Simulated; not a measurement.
# PbIF: frozen-core PAW against all-electron methods

```
CELL_PARAMETERS angstrom
4.23740 0.00000 0.00000
0.00000 4.23740 0.00000
0.00000 0.00000 8.80000
ATOMIC_POSITIONS crystal
Pb 0.50000 0.00000 0.16392
Pb 0.00000 0.50000 0.83608
I 0.50000 0.00000 0.66297
I 0.00000 0.50000 0.33703
F 0.00000 0.00000 0.00000
F 0.50000 0.50000 0.00000
```

Atoms are numbered in the order listed.

Structure: COD 2200401, as refined from experiment and not relaxed.

Spin–orbit coupling is left out, though it moves levels of the heavy atoms by tenths of an eV or more.

Methods: DFT, PBE, PAW with the program's default frozen-core files, scalar-relativistic; DFT, PBE, all-electron PAW with datasets made for the crystal, scalar-relativistic; DFT, PBE, all-electron LAPW, scalar-relativistic.

For PAW: a Γ-centred 5×5×3 k mesh, Fermi–Dirac smearing of 0.02 eV, cutoff 420 eV, no spin polarisation. The crystal-made all-electron datasets (AE datasets) take a cutoff of 240 eV at this cell. LAPW targets a basis error of 0.5 meV/atom. The runs share mesh, smearing and spin set-up. Plane-wave (PAW) pressures include the program's estimate of the Pulay term.

Stress and pressure are positive in compression.

Spin–orbit coupling is left out, which moves gradients at and beside heavy atoms by some per cent and at worst by a factor of two.

Levels count from the top of the valence band.

| quantity | PAW | AE datasets | LAPW |
| --- | --- | --- | --- |
| pressure (GPa) | 1.85 | 1.86 | 1.85 |
| stress xx (GPa) | 1.70 | 1.71 | 1.71 |
| stress zz (GPa) | 2.15 | 2.15 | 2.15 |
| force on Pb1, z (eV/Å) | 0.086 | 0.086 | 0.085 |
| force on I3, z (eV/Å) | -0.061 | -0.061 | -0.061 |
| band gap (eV) | 1.767 | 1.766 | 1.766 |
| highest filled level at M (eV) | -0.907 | -0.908 | -0.908 |
| lowest empty level at M (eV) | 2.929 | 2.927 | 2.927 |
| highest filled level at Γ (eV) | -0.296 | -0.296 | -0.296 |
| lowest empty level at Γ (eV) | 2.196 | 2.195 | 2.195 |
| highest filled level at A (eV) | -1.015 | -1.016 | -1.016 |
| lowest empty level at A (eV) | 3.732 | 3.734 | 3.734 |
| field gradient Vzz at Pb1 (10²¹ V/m²) | 11.75 | 12.07 | – |
| field gradient Vzz at I3 (10²¹ V/m²) | -10.91 | -10.91 | – |
| field gradient Vzz at F5 (10²¹ V/m²) | -0.34 | -0.34 | – |

PAW's pressure differs from the LAPW value by about 0.01 GPa or less. Datasets made for the crystal and LAPW share parts of one code, so their agreement isn't an independent check.

Time and hardware: 3 timed runs behind this (inputs of 6 atoms) took 42 s to 3.1 min of wall time each, on 2 threads (processor not recorded). The program was a development build.
